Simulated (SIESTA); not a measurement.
**TiAu under changes of volume**

One of the cells (17.177 Å³/atom); the others are scaled copies at fixed shape and fractional positions:

```xyz
4
Lattice="3.3443 0.0000 0.0000 0.0000 3.3443 0.0000 0.0000 0.0000 6.1433" Properties=species:S:1:pos:R:3 pbc="T T T"
Au    1.6721    0.0000    3.9296
Au    0.0000    1.6721    2.2137
Ti    1.6721    0.0000    0.8324
Ti    0.0000    1.6721    5.3109
```

Measurements of this composition are mostly on another form, of space group No. 51.

```yaml
Program: SIESTA 5.4.2
Functional: PBEsol
Potentials_or_basis: PseudoDojo 0.4 standard (PBEsol files)
Basis: DZP (energy shift 0.003 Ry; two zetas on semicore shells)
Grid_cutoff: 800 Ry
Energy_shift: 0.003 Ry
k_mesh: 8 × 8 × 5
Occupations: fermi-dirac, width 0.05 eV
Spin: no spin polarisation
```

```csv
volume (Å³/atom),energy over the lowest point (meV/atom),pressure (GPa),largest force (eV/Å)
15.830,15.70,7.7,0.276
16.167,3.83,3.7,0.192
16.503,0.00,0.1,0.128
17.177,12.80,-5.9,0.040
17.514,28.07,-8.5,0.014
17.851,?,?,?
```

Question: What does the run at 17.851 Å³/atom give?

Answer: Energy over the lowest point 48.50 meV/atom; pressure -10.8 GPa; largest force 0.045 eV/Å.

Worked out: A Birch-Murnaghan fit of order 3 (a polynomial in V^(-2/3)) to the other rows has its minimum at 16.51 Å³/atom with B0 = V·E''(V) = 165 GPa and B' = 4.6 at fixed shape and positions, which overstates the stiffness. It gives 48.38 meV/atom at 17.851 Å³/atom, against the run's 48.50, and -dE/dV = -10.8 GPa, against -10.8.

Energies are extrapolated to zero smearing.

Caveats: short orbitals over semicore shells can move pressures by several GPa; the basis of atomic orbitals isn't converged, which shifts pressures, moduli and gaps.

Timing: 6 timed runs behind this (PBEsol single point; inputs of 4 atoms) needed 2 to 2.6 min of wall time each (median 2.2 min), on one thread of Arm Neoverse V1. Launch command of the longest: `siesta < TiAu.fdf > TiAu.out 2>&1`. The hosts were shared with other jobs, which can slow a run.
